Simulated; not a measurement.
Set up this calculation, as the native input.

| Quantity | Value |
| --- | --- |
| Task | phonons |
| Functional | PBEsol |
| Potentials or basis | built-in PAW |
| Cutoff | 420 eV (not typed: the program's choice for these potentials) |
| k mesh | 7 × 7 × 7 |
| Occupations | fermi-dirac, width 0.05 eV |
| Spin | no spin polarisation |

The system is TiRu.

```
CELL_PARAMETERS angstrom
3.06700 0.00000 0.00000
0.00000 3.06700 0.00000
0.00000 0.00000 3.06700
ATOMIC_POSITIONS crystal
Ru 0.00000 0.00000 0.00000
Ti 0.50000 0.50000 0.50000
```

The input as run:

input.yaml

```yaml
crystal:
  lattice:
    - [3.067, 0.0, 0.0]
    - [0.0, 3.067, 0.0]
    - [0.0, 0.0, 3.067]
  atoms:
    - { symbol: Ru, position: [0.0, 0.0, 0.0] }
    - { symbol: Ti, position: [0.5, 0.5, 0.5] }
hamiltonian:
  xc: pbesol
  pseudopotentials: { kind: paw }
kpoints:
  mp_grid: { grid: [7, 7, 7] }
scf:
  occupations: { method: fermi_dirac, width: 0.05 }
phonons:
  method: dfpt
```

Potentials or basis: built-in PAW.

Launch:

```bash
$ dft run input.yaml --threads 2 --pin off --max-ram 5632MiB --backend cpu --events-out ev --progress --plain --runs-dir out
```

It gave:

* Band gap on the k mesh: none (metal or under the smearing width)
* Highest phonon frequency at Γ: 208 cm⁻¹

Run time: 6 s on 2 threads of Intel(R) Xeon(R) Processor @ 2.50GHz (Skylake/Cascade Lake), with other jobs on the host, peak memory 0.43 GiB.
